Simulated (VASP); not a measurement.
# TiSi (Amm2) in VASP: a series of runs, part 2 of 6

VASP 6.6.1. The steps go on from the part before.

### Step 10. Equation of state, LDA, 14.24 Å³/atom

The input, INCAR:

```
  PREC = Accurate
  ENCUT = 400
  EDIFF = 1E-6
  ISMEAR = 0
  SIGMA = 0.05
  LREAL = F
  LASPH = T
  NELM = 100
  ALGO = Normal
  ISIF = 2
  LWAVE = F
  LCHARG = F
  GGA = CA
  ADDGRID = F
```

The input, KPOINTS:

```
regular mesh
0
Gamma
  2 3 3
```

The input, POSCAR:

```
TiSi
1.0
    3.7605731540      0.0000000000      0.0000000000
    0.0000000000      1.7884462876      2.1178686032
    0.0000000000     -1.7884462876      2.1178686032
Ti Si
1 1
Direct
    0.0000000000      0.0448360000      0.0448360000
    0.5000000000      0.5566640000      0.5566640000
```

Launch:

```console
> cat potpaw_LDA.64/Ti_sv/POTCAR potpaw_LDA.64/Si/POTCAR > POTCAR
> mpirun -np 1 vasp_std > vasp.out
```

It took 2.9 s on 1 thread of AMD EPYC 7R43 (Zen 3), shared host; peak memory 0.08 GiB.

The run converged, but some of its settings lie outside the range that counts as converged, so its numbers aren't taken as properties of the crystal.

Results:

```
Free energy            : -15.9405 eV
Pressure               : -6.6 GPa
Largest force          : 0.050 eV/Å
Band gap on the k mesh : none (metal or under the smearing width)
```

Caveat: the k mesh is coarse (spacing up to 0.84 Å⁻¹), so the values aren't converged.

### Step 11. Equation of state, LDA, 15.12 Å³/atom

INCAR is that of step 10.

KPOINTS is that of step 10.

The input, POSCAR:

```
TiSi
1.0
    3.8365648028      0.0000000000      0.0000000000
    0.0000000000      1.8245862525      2.1606653579
    0.0000000000     -1.8245862525      2.1606653579
Ti Si
1 1
Direct
    0.0000000000      0.0448360000      0.0448360000
    0.5000000000      0.5566640000      0.5566640000
```

Launch:

```console
> cat potpaw_LDA.64/Ti_sv/POTCAR potpaw_LDA.64/Si/POTCAR > POTCAR
> mpirun -np 1 vasp_std > vasp.out
```

Wall time 4.7 s (1 thread of AMD EPYC 7R43 (Zen 3), shared host); peak memory 0.08 GiB.

These settings aren't checked as converged: the numbers below hold their error.

What came out:

```yaml
Free_energy: -15.8316 eV
Pressure: -13.7 GPa
Largest_force: 0.029 eV/Å
Band_gap_on_the_k_mesh: none (metal or under the smearing width)
```

Caveat: the k mesh is coarse (spacing up to 0.82 Å⁻¹), so the values aren't converged.

### Step 12. Equation of state, LDA, 14.24 Å³/atom

Changes to INCAR since step 11:

```diff
@@ -1,3 +1,3 @@
   PREC = Accurate
-  ENCUT = 400
+  ENCUT = 250
   EDIFF = 1E-6
```

The input, KPOINTS:

```
regular mesh
0
Gamma
  3 4 4
```

The input, POSCAR:

```
TiSi
1.0
    3.7605731540      0.0000000000      0.0000000000
    0.0000000000      1.7884462876      2.1178686032
    0.0000000000     -1.7884462876      2.1178686032
Ti Si
1 1
Direct
    0.0000000000      0.0448360000      0.0448360000
    0.5000000000      0.5566640000      0.5566640000
```

Potentials or basis: VASP PAW LDA potentials, release 64 (Ti_sv, Si).

Launch:

```console
> cat potpaw_LDA.64/Ti_sv/POTCAR potpaw_LDA.64/Si/POTCAR > POTCAR
> mpirun -np 1 vasp_std > vasp.out
```

Run time: 3.6 s. Hardware: 1 thread of AMD EPYC 7R43 (Zen 3), shared host; peak memory 0.07 GiB.

The run converged, but a check on its numbers failed (symmetry, net force, bounds or a known fault of this set-up), so they aren't taken as properties of the crystal.

Caveat: the k mesh is coarse (spacing up to 0.57 Å⁻¹), so the values aren't converged; the cutoff lies under the usual one of these potentials, so the numbers hold a large basis-set error.

### Step 13. Equation of state, LDA, 15.12 Å³/atom

INCAR is that of step 12.

KPOINTS is that of step 12.

The input, POSCAR:

```
TiSi
1.0
    3.8365648028      0.0000000000      0.0000000000
    0.0000000000      1.8245862525      2.1606653579
    0.0000000000     -1.8245862525      2.1606653579
Ti Si
1 1
Direct
    0.0000000000      0.0448360000      0.0448360000
    0.5000000000      0.5566640000      0.5566640000
```

Launch:

```console
> cat potpaw_LDA.64/Ti_sv/POTCAR potpaw_LDA.64/Si/POTCAR > POTCAR
> mpirun -np 1 vasp_std > vasp.out
```

Run time: 4.4 s. Hardware: 1 thread of AMD EPYC 7R43 (Zen 3), shared host; peak memory 0.07 GiB.

The run converged, but a check on its numbers failed (symmetry, net force, bounds or a known fault of this set-up), so they aren't taken as properties of the crystal.

Caveat: the k mesh is coarse (spacing up to 0.56 Å⁻¹), so the values aren't converged; the cutoff lies under the usual one of these potentials, so the numbers hold a large basis-set error.

### Step 14. Equation of state, LDA, 14.24 Å³/atom

Changes to INCAR since step 13:

```diff
@@ -1,3 +1,3 @@
   PREC = Accurate
-  ENCUT = 250
+  ENCUT = 500
   EDIFF = 1E-6
```

The input, KPOINTS:

```
regular mesh
0
Gamma
  2 3 3
```

The input, POSCAR:

```
TiSi
1.0
    3.7605731540      0.0000000000      0.0000000000
    0.0000000000      1.7884462876      2.1178686032
    0.0000000000     -1.7884462876      2.1178686032
Ti Si
1 1
Direct
    0.0000000000      0.0448360000      0.0448360000
    0.5000000000      0.5566640000      0.5566640000
```

Launch:

```console
> cat potpaw_LDA.64/Ti_sv/POTCAR potpaw_LDA.64/Si/POTCAR > POTCAR
> mpirun -np 1 vasp_std > vasp.out
```

It took 4.1 s on 1 thread of AMD EPYC 7R43 (Zen 3), shared host; peak memory 0.08 GiB.

The run converged, but some of its settings lie outside the range that counts as converged, so its numbers aren't taken as properties of the crystal.

Results:

* Free energy: -15.9439 eV
* Pressure: -6.2 GPa
* Largest force: 0.051 eV/Å
* Band gap on the k mesh: none (metal or under the smearing width)

Caveat: the k mesh is coarse (spacing up to 0.84 Å⁻¹), so the values aren't converged.

### Step 15. Equation of state, LDA, 15.12 Å³/atom

INCAR is that of step 14.

KPOINTS is that of step 14.

The input, POSCAR:

```
TiSi
1.0
    3.8365648028      0.0000000000      0.0000000000
    0.0000000000      1.8245862525      2.1606653579
    0.0000000000     -1.8245862525      2.1606653579
Ti Si
1 1
Direct
    0.0000000000      0.0448360000      0.0448360000
    0.5000000000      0.5566640000      0.5566640000
```

Potentials or basis: VASP PAW LDA potentials, release 64 (Ti_sv, Si).

Launch:

```console
> cat potpaw_LDA.64/Ti_sv/POTCAR potpaw_LDA.64/Si/POTCAR > POTCAR
> mpirun -np 1 vasp_std > vasp.out
```

Run time: 4.8 s. Hardware: 1 thread of AMD EPYC 7R43 (Zen 3), shared host; peak memory 0.09 GiB.

The run converged, but some of its settings lie outside the range that counts as converged, so its numbers aren't taken as properties of the crystal.

What came out:

* Free energy: -15.8342 eV
* Pressure: -13.5 GPa
* Largest force: 0.029 eV/Å
* Band gap on the k mesh: none (metal or under the smearing width)

Caveat: the k mesh is coarse (spacing up to 0.82 Å⁻¹), so the values aren't converged.

### Step 16. Equation of state, LDA, 14.24 Å³/atom

Changes to INCAR since step 15:

```diff
@@ -1,3 +1,3 @@
   PREC = Accurate
-  ENCUT = 500
+  ENCUT = 300
   EDIFF = 1E-6
```

The input, KPOINTS:

```
regular mesh
0
Gamma
  3 4 4
```

The input, POSCAR:

```
TiSi
1.0
    3.7605731540      0.0000000000      0.0000000000
    0.0000000000      1.7884462876      2.1178686032
    0.0000000000     -1.7884462876      2.1178686032
Ti Si
1 1
Direct
    0.0000000000      0.0448360000      0.0448360000
    0.5000000000      0.5566640000      0.5566640000
```

Launch:

```console
> cat potpaw_LDA.64/Ti_sv/POTCAR potpaw_LDA.64/Si/POTCAR > POTCAR
> mpirun -np 1 vasp_std > vasp.out
```

Run time: 4.8 s. Hardware: 1 thread of AMD EPYC 7R43 (Zen 3), shared host; peak memory 0.08 GiB.

These settings aren't checked as converged: the numbers below hold their error.

Results:

```
Free energy            : -15.6865 eV
Largest force          : 0.010 eV/Å
Band gap on the k mesh : none (metal or under the smearing width)
```

Caveat: the k mesh is coarse (spacing up to 0.57 Å⁻¹), so the values aren't converged; the cutoff is under 1.25 times the usual one of these potentials, so pressure, stress and relaxed cells hold a basis-set (Pulay) error.

### Step 17. Equation of state, LDA, 15.12 Å³/atom

INCAR is that of step 16.

KPOINTS is that of step 16.

The input, POSCAR:

```
TiSi
1.0
    3.8365648028      0.0000000000      0.0000000000
    0.0000000000      1.8245862525      2.1606653579
    0.0000000000     -1.8245862525      2.1606653579
Ti Si
1 1
Direct
    0.0000000000      0.0448360000      0.0448360000
    0.5000000000      0.5566640000      0.5566640000
```

Launch:

```console
> cat potpaw_LDA.64/Ti_sv/POTCAR potpaw_LDA.64/Si/POTCAR > POTCAR
> mpirun -np 1 vasp_std > vasp.out
```

Run time: 4.8 s. Hardware: 1 thread of AMD EPYC 7R43 (Zen 3), shared host; peak memory 0.07 GiB.

These settings aren't checked as converged: the numbers below hold their error.

Results:

| Quantity | Value |
| --- | --- |
| Free energy | -15.5970 eV |
| Largest force | 0.042 eV/Å |
| Band gap on the k mesh | none (metal or under the smearing width) |

Caveat: the k mesh is coarse (spacing up to 0.56 Å⁻¹), so the values aren't converged; the cutoff is under 1.25 times the usual one of these potentials, so pressure, stress and relaxed cells hold a basis-set (Pulay) error.

### Step 18. Equation of state, LDA, 14.24 Å³/atom

Changes to INCAR since step 17:

```diff
@@ -1,3 +1,3 @@
   PREC = Accurate
-  ENCUT = 300
+  ENCUT = 600
   EDIFF = 1E-6
```

The input, KPOINTS:

```
regular mesh
0
Gamma
  2 3 3
```

The input, POSCAR:

```
TiSi
1.0
    3.7605731540      0.0000000000      0.0000000000
    0.0000000000      1.7884462876      2.1178686032
    0.0000000000     -1.7884462876      2.1178686032
Ti Si
1 1
Direct
    0.0000000000      0.0448360000      0.0448360000
    0.5000000000      0.5566640000      0.5566640000
```

Potentials or basis: VASP PAW LDA potentials, release 64 (Ti_sv, Si).

Launch:

```console
> cat potpaw_LDA.64/Ti_sv/POTCAR potpaw_LDA.64/Si/POTCAR > POTCAR
> mpirun -np 1 vasp_std > vasp.out
```

It took 6.9 s on 1 thread of AMD EPYC 7R43 (Zen 3), shared host; peak memory 0.1 GiB.

The run converged, but some of its settings lie outside the range that counts as converged, so its numbers aren't taken as properties of the crystal.

What came out:

- Free energy: -15.9439 eV
- Pressure: -6.2 GPa
- Largest force: 0.051 eV/Å
- Band gap on the k mesh: none (metal or under the smearing width)

Caveat: the k mesh is coarse (spacing up to 0.84 Å⁻¹), so the values aren't converged.

### Step 19. Equation of state, LDA, 15.12 Å³/atom

INCAR is that of step 18.

KPOINTS is that of step 18.

The input, POSCAR:

```
TiSi
1.0
    3.8365648028      0.0000000000      0.0000000000
    0.0000000000      1.8245862525      2.1606653579
    0.0000000000     -1.8245862525      2.1606653579
Ti Si
1 1
Direct
    0.0000000000      0.0448360000      0.0448360000
    0.5000000000      0.5566640000      0.5566640000
```

Launch:

```console
> cat potpaw_LDA.64/Ti_sv/POTCAR potpaw_LDA.64/Si/POTCAR > POTCAR
> mpirun -np 1 vasp_std > vasp.out
```

Wall time 6.7 s (1 thread of AMD EPYC 7R43 (Zen 3), shared host); peak memory 0.1 GiB.

These settings aren't checked as converged: the numbers below hold their error.

What came out:

```
Free energy            : -15.8341 eV
Pressure               : -13.4 GPa
Largest force          : 0.029 eV/Å
Band gap on the k mesh : none (metal or under the smearing width)
```

Caveat: the k mesh is coarse (spacing up to 0.82 Å⁻¹), so the values aren't converged.

### Step 20. Equation of state, LDA, 14.24 Å³/atom

Changes to INCAR since step 19:

```diff
@@ -1,3 +1,3 @@
   PREC = Accurate
-  ENCUT = 600
+  ENCUT = 350
   EDIFF = 1E-6
```

The input, KPOINTS:

```
regular mesh
0
Gamma
  3 4 4
```

The input, POSCAR:

```
TiSi
1.0
    3.7605731540      0.0000000000      0.0000000000
    0.0000000000      1.7884462876      2.1178686032
    0.0000000000     -1.7884462876      2.1178686032
Ti Si
1 1
Direct
    0.0000000000      0.0448360000      0.0448360000
    0.5000000000      0.5566640000      0.5566640000
```

Launch:

```console
> cat potpaw_LDA.64/Ti_sv/POTCAR potpaw_LDA.64/Si/POTCAR > POTCAR
> mpirun -np 1 vasp_std > vasp.out
```

Wall time 4.5 s (1 thread of AMD EPYC 7R43 (Zen 3), shared host); peak memory 0.08 GiB.

These settings aren't checked as converged: the numbers below hold their error.

Results:

- Free energy: -15.6916 eV
- Pressure: -5.0 GPa
- Largest force: 0.010 eV/Å
- Band gap on the k mesh: none (metal or under the smearing width)

Caveat: the k mesh is coarse (spacing up to 0.57 Å⁻¹), so the values aren't converged.

### Step 21. Equation of state, LDA, 15.12 Å³/atom

INCAR is that of step 20.

KPOINTS is that of step 20.

The input, POSCAR:

```
TiSi
1.0
    3.8365648028      0.0000000000      0.0000000000
    0.0000000000      1.8245862525      2.1606653579
    0.0000000000     -1.8245862525      2.1606653579
Ti Si
1 1
Direct
    0.0000000000      0.0448360000      0.0448360000
    0.5000000000      0.5566640000      0.5566640000
```

Potentials or basis: VASP PAW LDA potentials, release 64 (Ti_sv, Si).

Launch:

```console
> cat potpaw_LDA.64/Ti_sv/POTCAR potpaw_LDA.64/Si/POTCAR > POTCAR
> mpirun -np 1 vasp_std > vasp.out
```

Run time: 6.4 s. Hardware: 1 thread of AMD EPYC 7R43 (Zen 3), shared host; peak memory 0.08 GiB.

The run converged, but some of its settings lie outside the range that counts as converged, so its numbers aren't taken as properties of the crystal.

Results:

```yaml
Free_energy: -15.6006 eV
Pressure: -12.3 GPa
Largest_force: 0.041 eV/Å
Band_gap_on_the_k_mesh: none (metal or under the smearing width)
```

Caveat: the k mesh is coarse (spacing up to 0.56 Å⁻¹), so the values aren't converged.

### Step 22. Equation of state, LDA, 14.24 Å³/atom

Changes to INCAR since step 21:

```diff
@@ -1,3 +1,3 @@
   PREC = Accurate
-  ENCUT = 350
+  ENCUT = 400
   EDIFF = 1E-6
```

KPOINTS is that of step 21.

The input, POSCAR:

```
TiSi
1.0
    3.7605731540      0.0000000000      0.0000000000
    0.0000000000      1.7884462876      2.1178686032
    0.0000000000     -1.7884462876      2.1178686032
Ti Si
1 1
Direct
    0.0000000000      0.0448360000      0.0448360000
    0.5000000000      0.5566640000      0.5566640000
```

Launch:

```console
> cat potpaw_LDA.64/Ti_sv/POTCAR potpaw_LDA.64/Si/POTCAR > POTCAR
> mpirun -np 1 vasp_std > vasp.out
```

Run time: 7.2 s. Hardware: 1 thread of AMD EPYC 7R43 (Zen 3), shared host; peak memory 0.08 GiB.

The run converged, but some of its settings lie outside the range that counts as converged, so its numbers aren't taken as properties of the crystal.

What came out:

| Quantity | Value |
| --- | --- |
| Free energy | -15.6975 eV |
| Pressure | -5.0 GPa |
| Largest force | 0.010 eV/Å |
| Band gap on the k mesh | none (metal or under the smearing width) |

Caveat: the k mesh is coarse (spacing up to 0.57 Å⁻¹), so the values aren't converged.

### Step 23. Equation of state, LDA, 15.12 Å³/atom

INCAR is that of step 22.

KPOINTS is that of step 22.

The input, POSCAR:

```
TiSi
1.0
    3.8365648028      0.0000000000      0.0000000000
    0.0000000000      1.8245862525      2.1606653579
    0.0000000000     -1.8245862525      2.1606653579
Ti Si
1 1
Direct
    0.0000000000      0.0448360000      0.0448360000
    0.5000000000      0.5566640000      0.5566640000
```

Launch:

```console
> cat potpaw_LDA.64/Ti_sv/POTCAR potpaw_LDA.64/Si/POTCAR > POTCAR
> mpirun -np 1 vasp_std > vasp.out
```

Run time: 5.7 s. Hardware: 1 thread of AMD EPYC 7R43 (Zen 3), shared host; peak memory 0.08 GiB.

These settings aren't checked as converged: the numbers below hold their error.

Results:

```
Free energy            : -15.6052 eV
Pressure               : -12.3 GPa
Largest force          : 0.039 eV/Å
Band gap on the k mesh : none (metal or under the smearing width)
```

Caveat: the k mesh is coarse (spacing up to 0.56 Å⁻¹), so the values aren't converged.

### Step 24. Equation of state, LDA, 14.24 Å³/atom

Changes to INCAR since step 23:

```diff
@@ -1,3 +1,3 @@
   PREC = Accurate
-  ENCUT = 400
+  ENCUT = 250
   EDIFF = 1E-6
```

The input, KPOINTS:

```
regular mesh
0
Gamma
  4 5 5
```

The input, POSCAR:

```
TiSi
1.0
    3.7605731540      0.0000000000      0.0000000000
    0.0000000000      1.7884462876      2.1178686032
    0.0000000000     -1.7884462876      2.1178686032
Ti Si
1 1
Direct
    0.0000000000      0.0448360000      0.0448360000
    0.5000000000      0.5566640000      0.5566640000
```

Potentials or basis: VASP PAW LDA potentials, release 64 (Ti_sv, Si).

Launch:

```console
> cat potpaw_LDA.64/Ti_sv/POTCAR potpaw_LDA.64/Si/POTCAR > POTCAR
> mpirun -np 1 vasp_std > vasp.out
```

It took 6 s on 1 thread of AMD EPYC 7R43 (Zen 3), shared host; peak memory 0.07 GiB.

The run converged, but a check on its numbers failed (symmetry, net force, bounds or a known fault of this set-up), so they aren't taken as properties of the crystal.

Caveat: the k mesh is coarse (spacing up to 0.46 Å⁻¹), so the values aren't converged; the cutoff lies under the usual one of these potentials, so the numbers hold a large basis-set error.

### Step 25. Equation of state, LDA, 15.12 Å³/atom

INCAR is that of step 24.

KPOINTS is that of step 24.

The input, POSCAR:

```
TiSi
1.0
    3.8365648028      0.0000000000      0.0000000000
    0.0000000000      1.8245862525      2.1606653579
    0.0000000000     -1.8245862525      2.1606653579
Ti Si
1 1
Direct
    0.0000000000      0.0448360000      0.0448360000
    0.5000000000      0.5566640000      0.5566640000
```

Launch:

```console
> cat potpaw_LDA.64/Ti_sv/POTCAR potpaw_LDA.64/Si/POTCAR > POTCAR
> mpirun -np 1 vasp_std > vasp.out
```

It took 6.1 s on 1 thread of AMD EPYC 7R43 (Zen 3), shared host; peak memory 0.07 GiB.

The run converged, but a check on its numbers failed (symmetry, net force, bounds or a known fault of this set-up), so they aren't taken as properties of the crystal.

Caveat: the k mesh is coarse (spacing up to 0.45 Å⁻¹), so the values aren't converged; the cutoff lies under the usual one of these potentials, so the numbers hold a large basis-set error.

### Step 26. Equation of state, LDA, 14.24 Å³/atom

Changes to INCAR since step 25:

```diff
@@ -1,3 +1,3 @@
   PREC = Accurate
-  ENCUT = 250
+  ENCUT = 300
   EDIFF = 1E-6
```

KPOINTS is that of step 25.

The input, POSCAR:

```
TiSi
1.0
    3.7605731540      0.0000000000      0.0000000000
    0.0000000000      1.7884462876      2.1178686032
    0.0000000000     -1.7884462876      2.1178686032
Ti Si
1 1
Direct
    0.0000000000      0.0448360000      0.0448360000
    0.5000000000      0.5566640000      0.5566640000
```

Launch:

```console
> cat potpaw_LDA.64/Ti_sv/POTCAR potpaw_LDA.64/Si/POTCAR > POTCAR
> mpirun -np 1 vasp_std > vasp.out
```

Run time: 4.5 s. Hardware: 1 thread of AMD EPYC 7R43 (Zen 3), shared host; peak memory 0.08 GiB.

The run converged, but some of its settings lie outside the range that counts as converged, so its numbers aren't taken as properties of the crystal.

What came out:

```yaml
Free_energy: -15.6706 eV
Largest_force: 0.003 eV/Å
Band_gap_on_the_k_mesh: none (metal or under the smearing width)
```

Caveat: the k mesh is coarse (spacing up to 0.46 Å⁻¹), so the values aren't converged; the cutoff is under 1.25 times the usual one of these potentials, so pressure, stress and relaxed cells hold a basis-set (Pulay) error.

### Step 27. Equation of state, LDA, 15.12 Å³/atom

INCAR is that of step 26.

KPOINTS is that of step 26.

The input, POSCAR:

```
TiSi
1.0
    3.8365648028      0.0000000000      0.0000000000
    0.0000000000      1.8245862525      2.1606653579
    0.0000000000     -1.8245862525      2.1606653579
Ti Si
1 1
Direct
    0.0000000000      0.0448360000      0.0448360000
    0.5000000000      0.5566640000      0.5566640000
```

Potentials or basis: VASP PAW LDA potentials, release 64 (Ti_sv, Si).

Launch:

```console
> cat potpaw_LDA.64/Ti_sv/POTCAR potpaw_LDA.64/Si/POTCAR > POTCAR
> mpirun -np 1 vasp_std > vasp.out
```

Run time: 6.8 s. Hardware: 1 thread of AMD EPYC 7R43 (Zen 3), shared host; peak memory 0.08 GiB.

The run converged, but some of its settings lie outside the range that counts as converged, so its numbers aren't taken as properties of the crystal.

What came out:

| Quantity | Value |
| --- | --- |
| Free energy | -15.5936 eV |
| Largest force | 0.038 eV/Å |
| Band gap on the k mesh | none (metal or under the smearing width) |

Caveat: the k mesh is coarse (spacing up to 0.45 Å⁻¹), so the values aren't converged; the cutoff is under 1.25 times the usual one of these potentials, so pressure, stress and relaxed cells hold a basis-set (Pulay) error.

### Step 28. Equation of state, LDA, 14.24 Å³/atom

Changes to INCAR since step 27:

```diff
@@ -1,3 +1,3 @@
   PREC = Accurate
-  ENCUT = 300
+  ENCUT = 500
   EDIFF = 1E-6
```

The input, KPOINTS:

```
regular mesh
0
Gamma
  3 4 4
```

The input, POSCAR:

```
TiSi
1.0
    3.7605731540      0.0000000000      0.0000000000
    0.0000000000      1.7884462876      2.1178686032
    0.0000000000     -1.7884462876      2.1178686032
Ti Si
1 1
Direct
    0.0000000000      0.0448360000      0.0448360000
    0.5000000000      0.5566640000      0.5566640000
```

Launch:

```console
> cat potpaw_LDA.64/Ti_sv/POTCAR potpaw_LDA.64/Si/POTCAR > POTCAR
> mpirun -np 1 vasp_std > vasp.out
```

Wall time 5.1 s (1 thread of AMD EPYC 7R43 (Zen 3), shared host); peak memory 0.09 GiB.

These settings aren't checked as converged: the numbers below hold their error.

What came out:

```yaml
Free_energy: -15.7022 eV
Pressure: -4.7 GPa
Largest_force: 0.008 eV/Å
Band_gap_on_the_k_mesh: none (metal or under the smearing width)
```

Caveat: the k mesh is coarse (spacing up to 0.57 Å⁻¹), so the values aren't converged.

(Continued in part 3 of 6.)
